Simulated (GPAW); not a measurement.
# GaN (P6_3mc) in GPAW: further runs

The runs below take GaN through band structure, equation of state, one-shot levels of the hybrid HSE06, with BLYP, PBE.

All numbers are computed with GPAW 26.7.0; they aren't measurements. Logs are shortened: lines on timing, memory, paths and dates and some standing lists are left out, and cuts for length are marked. The log counts tension as positive stress, the text compression.

**What was measured.**

“Studying electronic properties in GaN without electrical contacts using γ-γ vs e−-γ Perturbed Angular Correlations”, 2019, pmc:6823545 quotes, for a bulk crystal of GaN: band gap 3.503 ± 0.005 eV (direct).

The results are compared with them further down.

### 1 The structure

Symmetry: P6_3mc, No. 186, hexagonal system. Conventional cell: a = 3.180 Å, b = 3.180 Å, c = 5.166 Å, α = 90.00°, β = 90.00°, γ = 120.00°. Ga (site symmetry 3m) is surrounded by 4 N at 1.94 to 1.95 Å. Around N (site symmetry 3m) lie 4 Ga at 1.94 to 1.95 Å.

### 2 Band structure, BLYP, spin-orbit coupling, no magnetisation

The input, run.py:

```python
import numpy as np
from ase.dft.bandgap import bandgap
from ase.io import read, write
from ase.units import GPa
from gpaw import GPAW, PW, setup_paths
from gpaw.spinorbit import soc_eigenstates

setup_paths.insert(0, '.')

atoms = read('GaN.xyz')

calc = GPAW(mode=PW(800),
            xc='BLYP',
            kpts={'size': (7, 7, 4), 'gamma': True},
            occupations={'name': 'fermi-dirac', 'width': 0.05},
            nbands=18,
            convergence={'density': 1e-05, 'energy': 1e-05},
            eigensolver='davidson',
            maxiter=150,
            txt='gpaw.txt')
atoms.calc = calc
energy = atoms.get_potential_energy()
forces = atoms.get_forces()
stress = atoms.get_stress()
calc.write('gs.gpw')
write('result.traj', atoms)
print(f'Energy: {energy:.6f} eV')
print('Forces (eV/A):')
print(forces.round(4))
print('Stress (GPa):', (stress / GPa).round(3))
print('Fermi level:', round(calc.get_fermi_level(), 4), 'eV')
print(f'Gap: {bandgap(calc)[0]:.4f} eV, direct: {bandgap(calc, direct=True)[0]:.4f} eV')

path = atoms.cell.bandpath('GMKGALHA,LM,KH', npoints=60, eps=1e-4)
bs_calc = calc.fixed_density(kpts=path, symmetry='off', nbands=29,
                             convergence={'bands': 'CBM+6.0', 'eigenstates': 1e-6}, txt='bands.txt')
bs = bs_calc.band_structure()
bs.write('bs.json')
print(f'Gap on the path: {bandgap(bs_calc)[0]:.4f} eV')

soc = soc_eigenstates(bs_calc, theta=0, phi=0)
np.savetxt('soc_bands.dat', soc.eigenvalues(), fmt='%.4f')
mesh = soc_eigenstates('gs.gpw', theta=0, phi=0)
np.savetxt('soc_mesh.dat', mesh.eigenvalues(), fmt='%.4f')
print('Fermi level with spin-orbit coupling:', round(mesh.fermi_level, 4), 'eV')
```

The input, GaN.xyz:

```xyz
4
Lattice="3.1800000000 0.0000000000 0.0000000000 -1.5900000000 2.7539607840 0.0000000000 0.0000000000 0.0000000000 5.1660000000" Properties=species:S:1:pos:R:3 pbc="T T T"
Ga     1.5900000002      0.9179869279      2.5830000000
Ga    -0.0000000002      1.8359738561      0.0000000000
N      1.5900000002      0.9179869279      4.5202500000
N     -0.0000000002      1.8359738561      1.9372500000
```

Potentials or basis: PAW data sets generated in the run's folder for this functional, pw.

Launch:

```sh
$ gpaw-setup -f BLYP Ga N
$ OMP_NUM_THREADS=1 python run.py
```

gpaw.txt:

```text
__  _  _
 | _ |_)|_||  |
 |__||  | ||/\| - 26.7.0

Input parameters:
  mode=PW(ecut=800.0),
  convergence={'density': 1e-05, 'energy': 1e-05},
  eigensolver=Davidson(niter=2),
  kpts=MonkhorstPack(size=(7, 7, 4), gamma=True),
  maxiter=150,
  nbands=18,
  occupations=Occupations(name='fermi-dirac', width=0.05),
  xc=XC(name='BLYP')

Diagonalizing LCAO Hamiltonian
Converting LCAO to pw mode

           N

           Ga
        N

        Ga

Atoms  # Å, Bohr magnetons
|   | symbol |         x |        y |        z |    initial magnetic moments |
|---|--------|-----------|----------|----------|-----------------------------|
| 0 |     Ga |  1.590000 | 0.917987 | 2.583000 | ( 0.0000,  0.0000,  0.0000) |
| 1 |     Ga | -0.000000 | 1.835974 | 0.000000 | ( 0.0000,  0.0000,  0.0000) |
| 2 |      N |  1.590000 | 0.917987 | 4.520250 | ( 0.0000,  0.0000,  0.0000) |
| 3 |      N | -0.000000 | 1.835974 | 1.937250 | ( 0.0000,  0.0000,  0.0000) |

Unit cell  # Å
| periodic |         x |        y |        z |  lengths |     angles |
|----------|-----------|----------|----------|----------|------------|
|      yes |  3.180000 | 0.000000 | 0.000000 | 3.180000 |  90.000000 |
|      yes | -1.590000 | 2.753961 | 0.000000 | 3.180000 |  90.000000 |
|      yes |  0.000000 | 0.000000 | 5.166000 | 5.166000 | 120.000000 |

Number of symmetries: 6
Symmetry operations  # r_c * U_cc + t_c -> r_c
|   | kind |            matrix            |
|---|------|------------------------------|
| 0 |  σ   |  1, 1, 0,  0,-1, 0,  0, 0, 1 |
| 1 |  E   |  1, 0, 0,  0, 1, 0,  0, 0, 1 |
| 2 |  C3  |  0, 1, 0, -1,-1, 0,  0, 0, 1 |
| 3 |  σ   |  0,-1, 0, -1, 0, 0,  0, 0, 1 |
| 4 |  σ   | -1, 0, 0,  1, 1, 0,  0, 0, 1 |
| 5 |  C3  | -1,-1, 0,  1, 0, 0,  0, 0, 1 |

BZ-sampling:
  Number of BZ points: 196
  Number of IBZ points: 28

  Monkhorst-Pack size: [7, 7, 4]
  Monkhorst-Pack shift: [0.0, 0.0, 0.125]

K-points  # in reciprocal-cell coordinates
|     |                                coordinates |     weight |
|-----|--------------------------------------------|------------|
|   0 | (  0.00000000,   0.00000000,   0.00000000) | 0.00510204 |
|   1 | (  0.00000000,   0.00000000,   0.25000000) | 0.01020408 |
|   2 | (  0.00000000,   0.00000000,   0.50000000) | 0.00510204 |
|   3 | (  0.14285714,   0.00000000,  -0.25000000) | 0.03061224 |
|   4 | (  0.14285714,   0.00000000,   0.00000000) | 0.03061224 |
|   5 | (  0.14285714,   0.00000000,   0.25000000) | 0.03061224 |
|   6 | (  0.14285714,   0.00000000,   0.50000000) | 0.03061224 |
|   7 | (  0.28571429,  -0.14285714,   0.00000000) | 0.03061224 |
|   8 | (  0.28571429,  -0.14285714,   0.25000000) | 0.06122449 |
|   9 | (  0.28571429,  -0.14285714,   0.50000000) | 0.03061224 |
| ... |                                            |            |
|  27 | (  0.42857143,   0.42857143,   0.50000000) | 0.03061224 |

Plane wave coefficients: 2352
Cutoff: 800.0 eV

Spin-components: 1 (collinear spins)
Bands:           18
Projectors:      20
Spin-degeneracy: 2
Datatype:        complex128

Parallelization:
  kpt:    1
  domain: 1
  band:   1

Density:
  Valence electrons: 16.0
  Components: 1
  Grid points: [21 21 35]
  Charge: 0.0  # |e|

Potential:
  Grid points: [21 21 35]

species:
  Ga:
    name:    Gallium
    Z:       31.0
    valence: 3
    core:    28
    charge:  0.0  # [|e|]
    compensation charges:
      type: gauss
      rc: 0.37  # [Å]
      lmax: 2
    cutoffs:
      filter: 2.06  # [Å]
      core: 4.17  # [Å]
    projectors
    | kind |    occ | energy [eV] | rcut [Å] |
    |------|--------|-------------|----------|
    |   4s |  2.000 |      -8.903 |    1.164 |
    |   4p |  1.000 |      -2.515 |    1.164 |
    |    s |        |      18.309 |    1.164 |
    |    p |        |      24.697 |    1.164 |
    |    d |        |       0.000 |    1.164 |

    Using partial waves for Ga as LCAO basis

  N:
    name:    Nitrogen
    Z:       7.0
    valence: 5
    core:    2
    charge:  0.0  # [|e|]
    compensation charges:
      type: gauss
      rc: 0.18  # [Å]
      lmax: 2
    cutoffs:
      filter: 1.11  # [Å]
      core: 0.96  # [Å]
    projectors
    | kind |    occ | energy [eV] | rcut [Å] |
    |------|--------|-------------|----------|
    |   2s |  2.000 |     -18.447 |    0.603 |
    |   2p |  3.000 |      -7.063 |    0.529 |
    |    s |        |       8.764 |    0.603 |
    |    p |        |      20.148 |    0.529 |
    |    d |        |       0.000 |    0.577 |

    Using partial waves for N as LCAO basis

Reference energy: -108757.508249  # eV

eigensolver:
  Davidson
  Converge bands: occupied
  niter=2

density mixing:
  MSR1-Mixer
  Pratt-step length: 0.05
  Maximum mixing coefficient: 0.75
  Old densities: 10
  SVD Regularization: 0.005
  Good broyden scale: 1.0
  Trust region scale: 1.0
  Backstep threshold: 4.0
  History deletion threshold: 6.0
  Fourier metric: weight=20.0, sigma=0.015

occupation numbers:
  Fermi-Dirac:
    width: 0.0500  # eV

poisson solver:
  ecut: 6400.0  # eV

xc functional:
  name: BLYP with 2 nearest neighbor stencil

convergence criteria:
- Maximum integral of absolute [dens]ity change: 1e-05 electrons / valence electron
- Maximum [total energy] change in last 3 cyles: 1e-05 eV / valence electron
- Maximum integral of absolute [eigenst]ate change: 4e-08 eV^2 / valence electron
maximum number of iterations: 150

SCF iterations
|iter     | |      energy | eigst |  dens |
|---------|-|-------------|-------|-------|
|iter:   1| |  -26.124202 | -0.13 |       |
|iter:   2| |  -24.958128 | -1.91 | -0.54 |
|iter:   3| |  -21.786920 | -0.45 | -0.59 |
|iter:   4| |  -21.771087 | -2.32 | -1.29 |
|iter:   5| |  -21.766065 | -2.92 | -1.53 |
|iter:   6| |  -21.764553 | -3.89 | -2.40 |
|iter:   7| |  -21.764567 | -5.03 | -3.16 |
|iter:   8| |  -21.764565c| -6.36 | -3.69 |
|iter:   9| |  -21.764564c| -7.28 | -4.05 |
|iter:  10| |  -21.764564c| -8.31c| -4.73 |
|iter:  11| |  -21.764564c| -9.12c| -5.11c|

Converged in 11 steps
Energy contributions relative to reference atoms: (reference = -108757.508249)

Energy contributions:
  Kinetic:          77.674062
  Coulomb:         -67.777381
  Zero:              0.303421
  External:          0.000000
  Xc:              -31.964666
  Entropy:          -0.000000
  Spinorbit:         0.000000
  ----------------------------
  Free energy:     -21.764564
  Extrapolated:    -21.764564

dipole moment: (-0.000019, -0.000043, -11.730701)  # |e|*Ang

Fermi level: 7.998
Eigenvalues  # (at kpt = [0.000, 0.000, 0.000])
| band index |      eig [eV] | occ [0-2] |
|------------|---------------|-----------|
|          0 |        -8.977 |     2.000 |
|          1 |        -6.608 |     2.000 |
|          2 |        -0.069 |     2.000 |
|          3 |         5.897 |     2.000 |
|          4 |         5.897 |     2.000 |
|          5 |         6.882 |     2.000 |
[... 8 lines left out ...]
|         14 |        18.798 |     0.000 |
|         15 |        18.798 |     0.000 |
|        ... |               |           |
|         17 |        22.389 |     0.000 |

Gap: 2.211 eV
Transition (v -> c):
  (s=0, k=0, n=7, [0.00, 0.00, 0.00]) -> (s=0, k=0, n=8, [0.00, 0.00, 0.00])
No difference between direct/indirect transitions

Forces  # eV/Ang
|        x |        y |        z |
|----------|----------|----------|
| -0.00000 | -0.00000 | -0.17262 |  # Ga   0
| -0.00000 |  0.00000 | -0.17261 |  # Ga   1
| -0.00000 | -0.00000 |  0.17352 |  # N    2
| -0.00000 |  0.00000 |  0.17269 |  # N    3

Stress tensor  # eV/Ang^3
|         x |         y |         z |
|-----------|-----------|-----------|
| -0.118852 |  0.000000 | -0.000000 |
| -0.000000 | -0.118852 |  0.000000 |
| -0.000000 |  0.000000 | -0.134782 |

# Writing to gs.gpw (mode='')
```

Wall time 54 s (1 thread of Arm Neoverse V1, shared host); peak memory 0.32 GiB.

Results:

```
Free energy             : -21.7646 eV
Pressure                : 19.9 GPa
Largest force           : 0.174 eV/Å
Band gap on the k mesh  : 2.20 eV, direct
Band gap along the path : 2.20 eV, direct
```

Forces on the atoms (eV/Å):
```
Ga   0.000  0.000 -0.173
Ga   0.000  0.000 -0.173
N    0.000  0.000  0.174
N    0.000  0.000  0.173
```

Levels at the corners of the path, in eV from the valence-band top:
```
point  band 12  band 13  band 14  band 15  band 16  band 17  band 18  band 19  band 20  band 21
    Γ    -0.07    -0.01    -0.01     0.00     0.00     2.20     2.20     4.46     4.46     9.49
    M    -2.71    -2.22    -2.22    -0.98    -0.98     5.31     5.31     5.79     5.79     6.31
    K    -2.99    -2.99    -2.97    -2.69    -2.69     5.45     5.45     7.93     7.94     7.95
    Γ    -0.07    -0.01    -0.01     0.00     0.00     2.20     2.20     4.46     4.46     9.49
    A    -0.56    -0.53    -0.53    -0.53    -0.53     4.47     4.47     4.47     4.47     8.75
    L    -1.94    -1.89    -1.89    -1.89    -1.89     4.67     4.67     4.67     4.67     7.96
    H    -4.13    -1.48    -1.48    -1.47    -1.47     6.65     6.65     6.68     6.68     7.59
    A    -0.56    -0.53    -0.53    -0.53    -0.53     4.47     4.47     4.47     4.47     8.75
    L    -1.94    -1.89    -1.89    -1.89    -1.89     4.67     4.67     4.67     4.67     7.96
    M    -2.71    -2.22    -2.22    -0.98    -0.98     5.31     5.31     5.79     5.79     6.31
    K    -2.99    -2.99    -2.97    -2.69    -2.69     5.45     5.45     7.93     7.94     7.95
    H    -4.13    -1.48    -1.48    -1.47    -1.47     6.65     6.65     6.68     6.68     7.59
```

Caveat: the data sets keep Ga 3d, Li 1s and Be 1s frozen, and some such compounds lay over 1.5 % in volume off other programs; spin-orbit coupling was added after a scalar SCF, so levels and gaps hold it while energy, forces, pressure and moments don't; this program's spin-orbit splittings come out too wide for heavy elements; so large a pressure means that the cell lies far from this level's equilibrium, or that cutoff or potentials fall short.

### 3 Equation of state, PBE

The input, run.py:

```python
from ase.eos import EquationOfState
from ase.io import Trajectory, read
from ase.units import GPa
from gpaw import GPAW, PW, setup_paths

setup_paths.insert(0, '.')

atoms = read('GaN.cif')

traj = Trajectory('eos.traj', 'w')
volumes, energies = [], []
for x in [0.94, 0.96, 0.98, 1.0, 1.02, 1.04, 1.06]:
    a = atoms.copy()
    a.set_cell(atoms.cell * x**(1 / 3), scale_atoms=True)
    calc = GPAW(mode=PW(800),
                xc='PBE',
                kpts={'size': (7, 7, 4), 'gamma': True},
                occupations={'name': 'fermi-dirac', 'width': 0.05},
                nbands=18,
                convergence={'density': 1e-05, 'energy': 1e-05},
                maxiter=150,
                txt=f'eos-{x:.2f}.txt')
    a.calc = calc
    energies.append(a.get_potential_energy(force_consistent=True))
    volumes.append(a.get_volume())
    p = -a.get_stress()[:3].mean() / GPa
    calc.write(f'eos-{x:.2f}.gpw')
    traj.write(a)
    print(f'{x:.2f} {volumes[-1]:10.4f} A^3 {energies[-1]:14.6f} eV {p:9.3f} GPa', flush=True)

v0, e0, B = EquationOfState(volumes, energies, eos='birchmurnaghan').fit()
print(f'V0 = {v0:.4f} A^3, E0 = {e0:.6f} eV, B0 = {B / GPa:.2f} GPa')
```

The input, GaN.cif:

```cif
data_GaN
_cell_length_a 3.18000000
_cell_length_b 3.18000000
_cell_length_c 5.16600000
_cell_angle_alpha 90.00000000
_cell_angle_beta 90.00000000
_cell_angle_gamma 120.00000000
_space_group_name_H-M_alt 'P6_3mc'
_space_group_name_Hall 'P 6c -2c'
_space_group_IT_number 186
loop_
_space_group_symop_operation_xyz
'x,y,z'
'x-y,x,z+1/2'
'-y,x-y,z'
'-x,-y,z+1/2'
'-x+y,-x,z'
'y,-x+y,z+1/2'
'y,x,z+1/2'
'x,x-y,z'
'x-y,-y,z+1/2'
'-y,-x,z'
'-x,-x+y,z+1/2'
'-x+y,y,z'
loop_
_atom_site_label
_atom_site_type_symbol
_atom_site_symmetry_multiplicity
_atom_site_Wyckoff_symbol
_atom_site_fract_x
_atom_site_fract_y
_atom_site_fract_z
_atom_site_occupancy
Ga1 Ga 2 b 0.6666666667 0.3333333333 0.5000000000 1
N1 N 2 b 0.6666666667 0.3333333333 0.8750000000 1
```

Potentials or basis: PAW data sets generated in the run's folder for this functional, pw.

Launch:

```sh
$ gpaw-setup -f PBE Ga N
$ OMP_NUM_THREADS=1 python run.py
```

Wall time 2.9 min (1 thread of Arm Neoverse V1, shared host); peak memory 0.33 GiB.

The run converged. Its results:

| Property | Result |
| --- | --- |
| Equilibrium volume | 12.17 Å³/atom (rough: see the caveat) |
| Bulk modulus at fixed shape and positions | 182 GPa (rough) |

Energy against volume, from the lowest point:
```csv
volume (Å³/atom),energy (meV/atom)
10.632,141.61
10.858,98.54
11.084,64.39
11.310,38.25
11.537,19.26
11.763,6.71
11.989,0.00
```

Caveat: the data sets keep Ga 3d, Li 1s and Be 1s frozen, and some such compounds lay over 1.5 % in volume off other programs; the minimum lies near or beyond the end of the volumes run; the cell was scaled at fixed shape and fractional positions, which overstates the stiffness of a crystal with free parameters, most of all of layers and chains.

(Part 1 of 2 ends here.)
